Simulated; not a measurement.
## Trial inputs on SrFeO₃

The reference input for the program (plane-wave DFT with PAW):

```yaml
crystal:
  lattice:
    - [3.8288137933, 0.0, 0.0]
    - [0.0, 3.8288137933, 0.0]
    - [0.0, 0.0, 3.8288137933]
  atoms:
    - { symbol: Sr, position: [0.0, 0.0, 0.0] }
    - { symbol: Fe, position: [0.5, 0.5, 0.5], spin: 4.0 }
    - { symbol: O, position: [0.0, 0.5, 0.5] }
    - { symbol: O, position: [0.5, 0.0, 0.5] }
    - { symbol: O, position: [0.5, 0.5, 0.0] }
basis:
  ecutwfc: 420
kpoints:
  mp_grid: { grid: [4, 4, 4] }
hamiltonian:
  xc: pbe
scf:
  occupations: { method: gaussian, width: 0.1 }
  lower_state_search: "off"
output:
  forces: true
  stress: true
  eigenvalues: true
  populations: true
magnetization:
  spin_polarized: true
```

Command:

```bash
dft run input.yaml --threads 1 --pin off --max-ram 1331MiB --backend cpu --events-out ev --progress --plain --runs-dir out
```

The run converges in 12 SCF iterations on 10 irreducible k-points: pressure 1.26 GPa, no gap, cell moment 3.38 μB.

Settings here are deliberately varied, not converged. Each trial's input is given as a difference from the reference's; energies are extrapolated to zero smearing where there is one, and pressure is positive in compression.

Question: Trial 1:

```diff
 crystal:
   atoms:
-    - { symbol: Fe, position: [0.5, 0.5, 0.5], spin: 4.0 }
+    - { symbol: Fe, position: [0.5, 0.5, 0.5] }
 basis:
-  ecutwfc: 420
+  xc_grid: 0
 kpoints:
-  mp_grid: { grid: [4, 4, 4] }
+  mp_grid: { kspacing: 1.0 }
 hamiltonian:
+  hubbard: { sites: [{ species: Fe, l: d, u_eff: 1.8 }] }
 scf:
-  lower_state_search: "off"
+  max_iter: 62
 output:
-  populations: true
```

What happens?

Answer: The program refuses the input:

```text
Error: YAML parse error: error: line 13 column 12: basis.xc_grid: `0` is not a whole number from 1 to 63 (the points along each axis for each point of the dense box); leave the key out and the level goes by the root key accuracy, what the run computes, its functional and its kind of files
```

Question: Trial 2:

```diff
 crystal:
   atoms:
-    - { symbol: Fe, position: [0.5, 0.5, 0.5], spin: 4.0 }
-    - { symbol: O, position: [0.0, 0.5, 0.5] }
-    - { symbol: O, position: [0.5, 0.0, 0.5] }
-    - { symbol: O, position: [0.5, 0.5, 0.0] }
+    - { symbol: Fe, position: [0.5, 0.5, 0.5], spin: 2.9 }
+    - { symbol: O, position: [0.0, 0.5, 0.5], spin: 0.15 }
+    - { symbol: O, position: [0.5, 0.0, 0.5], spin: 0.15 }
+    - { symbol: O, position: [0.5, 0.5, 0.0], spin: 0.15 }
 basis:
-  ecutwfc: 420
+  ecutwfc: "37 Ry"
```

What does the program give?

Answer: The run converges in 14 SCF iterations on 10 irreducible k-points: energy 3.75 meV per atom below the reference, pressure 1.25 GPa, no gap, cell moment 3.38 μB.

Question: Trial 3:

```diff
 crystal:
   atoms:
-    - { symbol: Fe, position: [0.5, 0.5, 0.5], spin: 4.0 }
+    - { symbol: Fe, position: [0.5, 0.5, 0.5] }
 basis:
+  ecutrho_ratio: 8
 kpoints:
-  mp_grid: { grid: [4, 4, 4] }
+  mp_grid: { grid: [2, 2, 2] }
 hamiltonian:
-  xc: pbe
+  xc: revpbe
 scf:
-  lower_state_search: "off"
+  n_extra_bands: 3
 output:
-  populations: true
```

How does this run end?

Answer: The run converges in 26 SCF iterations on 4 irreducible k-points: pressure 9.40 GPa, no gap, cell moment 4.00 μB. It warns that no starting moments were given.

Question: Trial 4:

```diff
 crystal:
   atoms:
-    - { symbol: Sr, position: [0.0, 0.0, 0.0] }
-    - { symbol: Fe, position: [0.5, 0.5, 0.5], spin: 4.0 }
-    - { symbol: O, position: [0.0, 0.5, 0.5] }
-    - { symbol: O, position: [0.5, 0.0, 0.5] }
-    - { symbol: O, position: [0.5, 0.5, 0.0] }
+    - { symbol: Sr, position: [0.168, 0.978, 0.257] }
+    - { symbol: Fe, position: [0.668, 1.478, 0.757], spin: 2.9 }
+    - { symbol: O, position: [0.168, 1.478, 0.757], spin: 0.15 }
+    - { symbol: O, position: [0.668, 0.978, 0.757], spin: 0.15 }
+    - { symbol: O, position: [0.668, 1.478, 0.257], spin: 0.15 }
 basis:
-  ecutwfc: 420
+  ecutwfc: 0
+  ecutrho_ratio: 5
 kpoints:
-  mp_grid: { grid: [4, 4, 4] }
+  mp_grid: { kspacing: 1.4 }
 hamiltonian:
-  xc: pbe
+  xc: pbesol
 scf:
+  mixing: { algorithm: anderson, beta: 0.2, ndim: 2, q_tf: 0.35 }
+  max_iter: 95
```

What happens?

Answer: The program refuses the input:

```text
Error: invalid value for `basis.ecutwfc`: must be finite and > 0; got 0 eV
```

Next try, with these keys changed back:

```diff
 basis:
-  ecutwfc: 0
+  ecutwfc: 420
```

The run converges in 33 SCF iterations on 4 irreducible k-points: pressure -1.57 GPa, no gap, cell moment 4.00 μB. It warns that the state wasn't tested for a lower one.

Question: Trial 5:

```diff
 crystal:
   atoms:
-    - { symbol: Fe, position: [0.5, 0.5, 0.5], spin: 4.0 }
+    - { symbol: Fe, position: [0.5, 0.5, 0.5], spin: 0.5 }
 basis:
-  ecutwfc: 420
+  ecutrho_ratio: 6
 kpoints:
-  mp_grid: { grid: [4, 4, 4] }
+  mp_grid: { grid: [2, 2, 2] }
 magnetization:
+  magnetic_field: 300
```

How does this run end?

Answer: The run converges in 28 SCF iterations on 4 irreducible k-points: pressure 5.67 GPa, no gap, cell moment 4.00 μB (in the typed magnetic field).

Question: Trial 6:

```diff
 crystal:
   atoms:
-    - { symbol: Fe, position: [0.5, 0.5, 0.5], spin: 4.0 }
-    - { symbol: O, position: [0.0, 0.5, 0.5] }
-    - { symbol: O, position: [0.5, 0.0, 0.5] }
-    - { symbol: O, position: [0.5, 0.5, 0.0] }
+    - { symbol: Fe, position: [0.5, 0.5, 0.5], spin: 2.9 }
+    - { symbol: O, position: [0.0, 0.5, 0.5], spin: 0.15 }
+    - { symbol: O, position: [0.5, 0.0, 0.5], spin: 0.15 }
+    - { symbol: O, position: [0.5, 0.5, 0.0], spin: 0.15 }
 basis:
-  ecutwfc: 420
+  ecutwfc: "46 Ry"
 kpoints:
-  mp_grid: { grid: [4, 4, 4] }
+  mp_grid: { grid: [1, 1, 1], shift: [0.5, 0.5, 0] }
 scf:
-  occupations: { method: gaussian, width: 0.1 }
+  occupations: { method: cold, width: "0.005 Ry" }
+  n_extra_bands: 0
+  eigensolver: { mixed_precision: false }
+  max_iter: 80
+  convergence: { dr2_threshold: "1e-7 eV" }
```

What does the program give?

Answer: The program refuses the input:

```text
Error: inconsistent input (scf.n_extra_bands): n_bands = 22 cannot host the net starting moment |Σ_I m_I| = 3.3500 μB: with N_el = 44 the majority spin channel must hold (N_el + |M|)/2 = 23.6750 electrons at no more than one per band — at least 24 bands (22 bands cap the reachable moment at 2·n_bands − N_el = 0.0000 μB) …
```

Next try, with these keys changed back:

```diff
 scf:
-  n_extra_bands: 0
```

The run converges in 14 SCF iterations on 1 irreducible k-point: energy 399 meV per atom below the reference, pressure -1.52 GPa, gap on the sampled k-points 0.77 eV (the reference is a metal, so it comes from the sampling or the changed settings), cell moment 4.00 μB. It warns that the state wasn't tested for a lower one; that the SCF threshold is loose for the stress.

Question: Trial 7:

```diff
 crystal:
   atoms:
-    - { symbol: Fe, position: [0.5, 0.5, 0.5], spin: 4.0 }
-    - { symbol: O, position: [0.0, 0.5, 0.5] }
-    - { symbol: O, position: [0.5, 0.0, 0.5] }
-    - { symbol: O, position: [0.5, 0.5, 0.0] }
+    - { symbol: Fe, position: [0.5, 0.5, 0.5], spin: 2.9 }
+    - { symbol: O, position: [0.0, 0.5, 0.5], spin: 0.15 }
+    - { symbol: O, position: [0.5, 0.0, 0.5], spin: 0.15 }
+    - { symbol: O, position: [0.5, 0.5, 0.0], spin: 0.15 }
-basis:
-  ecutwfc: 420
+basis: {}
```

What does the program give?

Answer: The run converges in 14 SCF iterations on 10 irreducible k-points: the reference's energy to 0.01 meV per atom, pressure 1.26 GPa, no gap, cell moment 3.38 μB.